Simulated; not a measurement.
# What is wrong with this input? (Mn3Al)

Someone meant to compute Mn3Al with r2SCAN, plane waves and PAW and wrote this input.

```yaml
crystal:
  lattice:
    - [0.0, 1.512402683, 1.512402683]
    - [1.512402683, 0.0, 1.512402683]
    - [1.512402683, 1.512402683, 0.0]
  atoms:
    - { symbol: Mn, position: [0.75, 0.75, 0.75], spin: 3.23 }
    - { symbol: Mn, position: [0.25, 0.25, 0.25], spin: 3.23 }
    - { symbol: Mn, position: [0.0, 0.0, 0.0], spin: 0.24 }
    - { symbol: Al, position: [0.5, 0.5, 0.5] }
basis:
  ecutwfc: 500
kpoints:
  mp_grid: { grid: [12, 12, 12] }
hamiltonian:
  xc: r2scan
scf:
  occupations: { method: gaussian, width: 0.1 }
  max_iter: 53
output:
  forces: true
  stress: true
  eigenvalues: true
  populations: true
magnetization:
  spin_polarized: true
```

Command:

```bash
dft run input.yaml --threads 1 --pin off --max-ram 2560MiB --backend cpu --events-out ev --progress --plain --runs-dir out
```

From the log (HF is the Harris–Foulkes energy, dr2 the density residual in eV):

```text
Pseudopotential: Mn, paw, valence charge 15, recommended cutoff 500 eV (meta_gga)
Pseudopotential: Al, paw, valence charge 3, recommended cutoff 500 eV (meta_gga)
Crystal: 4 atoms, lattice volume = 6.919 Å³
Basis set: ecut = 500 eV, 169 PW (Γ), exchange–correlation on 64×64×64 points (64 copies of the dense FFT grid, shifted against one another)
Bands: 33, of which v1, the nominal top of the filled ones, is band 24 counted from 1 (23 counted from 0)
Symmetry: 48 space group operations
Space group: Fm-3m (ITA 225), of the structure as read, at distance tolerance 1.9e-5 Å
k-points: 72 of 1728
PAW frozen core: Mn, regenerated for the run's functional (the file was generated under x = pbe(κ = 0.804, μ = 0.2195), c = pbe(β = 0.0667))
PAW frozen core: Al, regenerated for the run's functional (the file was generated under x = pbe(κ = 0.804, μ = 0.2195), c = pbe(β = 0.0667))
Initial density: superposition of atomic densities
Starting moments: Σ|m| = 6.7 μB on 3 of 4 sites
SCF iter   1: HF=-11211.242640 eV  Δρ=1.07e0 (↑5.65e-1 ↓1.07e0) dr2=4.36e1  dr2_τ=2.98e0  dr2_m=1.66e1  M=1.235 μB ∫|m|=1.501 μB
SCF iter   2: HF=-11415.740947 eV  Δρ=7.56e-1 (↑4.28e-1 ↓7.56e-1) dr2=2.50e1  dr2_τ=2.03e-1  dr2_m=8.12e0  M=0.987 μB ∫|m|=1.099 μB  κ⁻¹=1.0e0(r=1)
SCF iter   3: HF=-11759.181706 eV  Δρ=2.82e-1 (↑2.10e-1 ↓2.82e-1) dr2=7.12e0  dr2_τ=3.43e-2  dr2_m=3.19e-1  M=0.703 μB ∫|m|=0.703 μB  κ⁻¹=1.7e-1(r=2)
SCF iter   4: HF=-11849.529176 eV  Δρ=1.46e-1 (↑1.46e-1 ↓1.15e-1) dr2=1.64e0  dr2_τ=4.97e-2  dr2_m=2.60e-1  M=0.436 μB ∫|m|=0.436 μB  κ⁻¹=2.7e-2(r=3)
   ...
SCF iter  18: HF=-11862.067423 eV  Δρ=2.22e-6 (↑2.22e-6 ↓1.72e-6) dr2=7.16e-11  dr2_τ=9.83e-12  dr2_m=1.70e-10  M=-0.000 μB ∫|m|=0.000 μB  κ⁻¹=4.4e-7(r=8)
SCF iter  19: HF=-11862.067423 eV  Δρ=1.70e-6 (↑1.70e-6 ↓7.91e-7) dr2=9.83e-11  dr2_τ=5.52e-12  dr2_m=6.16e-11  M=-0.000 μB ∫|m|=0.000 μB  κ⁻¹=1.8e-6(r=8)
SCF iter  20: F=-11862.067423 eV  HF=-11862.067423 eV  Δρ=8.86e-7 (↑8.86e-7 ↓4.03e-7) dr2=3.22e-11  dr2_τ=1.21e-12  dr2_m=1.43e-11  M=-0.000 μB ∫|m|=0.000 μB
Error: refused after 20 iterations: one_centre_occupation = 3.64e0 (threshold 2.00e0); read on the Al atom at site 3 (counted from 0), in its partial waves of l = 2. The loop had accepted its state. The figure is how many electrons the atom's PAW partial-wave expansion lays in one spin orbital inside its sphere …
```

**Question.** What is wrong, and how is it cured?

**Answer.** The fault is lattice vectors converted from bohr twice. Every length is 0.529 of its true value, so the cell is crushed to 15 % of its volume. The cure is the vectors in angstrom.

Fix (which also takes the iteration limit of the reference run):

```diff
 crystal:
   lattice:
-    - [0.0, 1.512402683, 1.512402683]
-    - [1.512402683, 0.0, 1.512402683]
-    - [1.512402683, 1.512402683, 0.0]
+    - [0.0, 2.858028, 2.858028]
+    - [2.858028, 0.0, 2.858028]
+    - [2.858028, 2.858028, 0.0]
   atoms:
-    - { symbol: Mn, position: [0.0, 0.0, 0.0], spin: 0.24 }
+    - { symbol: Mn, position: [0.0, 0.0, 0.0], spin: 0.23 }
 scf:
-  max_iter: 53
```

With the mended input the run converges and gives site moments (μB) Mn +2.93 (×2), Mn +0.22, Al -0.08, a pressure of 18.01 GPa.

The mended run took 91 s on 1 thread of Intel(R) Xeon(R) 6975P-C (Granite Rapids), with other jobs on the host, peak memory 1.1 GiB.